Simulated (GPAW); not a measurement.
The system is NbB2.

```
Nb B
1.0
     3.08600    0.00000    0.00000
    -1.54300    2.67255    0.00000
     0.00000    0.00000    3.30600
Nb B
1 2
Direct
  0.00000 0.00000 0.00000
  0.66667 0.33333 0.50000
  0.33333 0.66667 0.50000
```

Program: GPAW 26.7.0. Alike in all runs: no spin polarisation; cell as given.

Problem. Order these runs on this cell by their pressure, lowest first.
A. level BLYP; potentials or basis PAW data sets generated in the run's folder for this functional, pw; k mesh 5 × 5 × 4; cutoff (eV) 680; smearing fermi-dirac 0.01 eV; maxiter 150; random start of the orbitals yes; mesh quality coarse
B. level LDA; potentials or basis PAW data sets generated in the run's folder for this functional, pw; k mesh 10 × 10 × 8; cutoff (eV) 800; smearing fermi-dirac 0.05 eV; maxiter 150; band path GMKGALHA,LM,KH; band points 80; mesh quality not flagged
C. level r2SCAN; potentials or basis GPAW PAW data sets (gpaw-data 1.2.1), pw; k mesh 8 × 8 × 7; cutoff (eV) 600; smearing fermi-dirac 0.05 eV; maxiter 120; convergence default; mesh quality not flagged
D. level LDA+U; potentials or basis the program's PAW data sets (release 1.2.1) made for this functional, pw; U Nb d U = 7 eV; k mesh 8 × 8 × 7; cutoff (eV) 650; smearing fermi-dirac 0.05 eV; maxiter 120; convergence default; mesh quality not flagged

Solution. B (-6.7 GPa), D (2.5 GPa), C (4.4 GPa), A (12.9 GPa).

Caveats: some runs use coarse meshes; the cutoff is short for stress and forces, so pressures can be off by a GPa or more (some runs); U without spin polarisation on a metal has little footing (some runs); the U is typed as a test and isn't derived for this compound (some runs); the PAW data sets were made with another functional, which shifts forces and pressure a little (some runs).

Not every run made on this cell is shown here.

Timing: 4 timed runs behind this (inputs of 3 atoms) needed 9.4 to 88 s of wall time each, on one thread of various Arm Neoverse and Intel Xeon processors. Among them: LDA+U single point, 22 s; r2SCAN single point, 40 s; LDA band structure, 88 s. This isn't a like-for-like benchmark. The hosts were shared with other jobs.
